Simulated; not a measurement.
67Zn nuclear quadrupole resonance in Zn2PHO5

Cell: an entry of the Crystallography Open Database (COD), its atoms then relaxed with PBE in this cell.

Space group P-1 (No. 2); a = 5.5517, b = 5.7001, c = 6.4707 Å, α = 77.33°, β = 77.19°, γ = 86.88°.

| site | Wyckoff | site symmetry | x | y | z |
| --- | --- | --- | --- | --- | --- |
| Zn1 | 2i | 1 | 0.6158 | 0.7516 | 0.4910 |
| Zn3 | 2i | 1 | 0.9717 | 0.2605 | 0.1894 |
| H | 2i | 1 | 0.5633 | 0.0942 | 0.1748 |
| P | 2i | 1 | 0.1676 | 0.7508 | 0.2731 |
| O9 | 2i | 1 | 0.2312 | 0.0101 | 0.1457 |
| O11 | 2i | 1 | 0.0577 | 0.6131 | 0.1329 |
| O13 | 2i | 1 | 0.4059 | 0.6178 | 0.3283 |
| O15 | 2i | 1 | 0.0271 | 0.2470 | 0.5122 |
| O17 | 2i | 1 | 0.6383 | 0.1107 | 0.2947 |

One atom of each set is listed.

Level of theory: DFT, PBE, plane waves and PAW, scalar-relativistic, 420 eV cutoff, Γ-centred 4×4×4 k-points, Fermi–Dirac smearing 0.02 eV.

67Zn: I = 5/2, Q = 122.0 mb (year-2017 value). Static lattice, zero field.

Sites with a gradient: Zn1 (2 atoms; 5 O at 1.98–2.17 Å); Zn3 (2 atoms; 5 O at 1.99–2.16 Å).

Q: The simulated spectrum has lines at 1.34, 1.58, 2.44, 2.89, 2.92, 5.32 MHz. Sort them into the sets that belong together, and say which site each set most likely comes from.

A: For I = 5/2 and η = 0 the lines are 3|C_Q|/20 and twice that; η pulls their ratio below 2. At large η the states mix, and weaker lines appear at sums of the main ones; lines under 5 % of the strongest are left out. Zn1: 2.44, 2.89, 5.32 MHz (|C_Q| = 10.6 MHz, η = 0.80). Zn3: 1.34, 1.58, 2.92 MHz (|C_Q| = 5.79 MHz, η = 0.81).

The sites follow from the calculation. Like point charges on the first shell alone (each adding as 1/d³) would give the same order.

The relaxation (7 steps) took 3.4 min of wall time (3.4 min of CPU time) and 0.75 GiB at its peak, on 1 thread of Arm Neoverse V1 (aarch64; 8 cores open to the job, memory cap 3.0 GiB, no GPU), a shared host with a load of 0.5 a core.
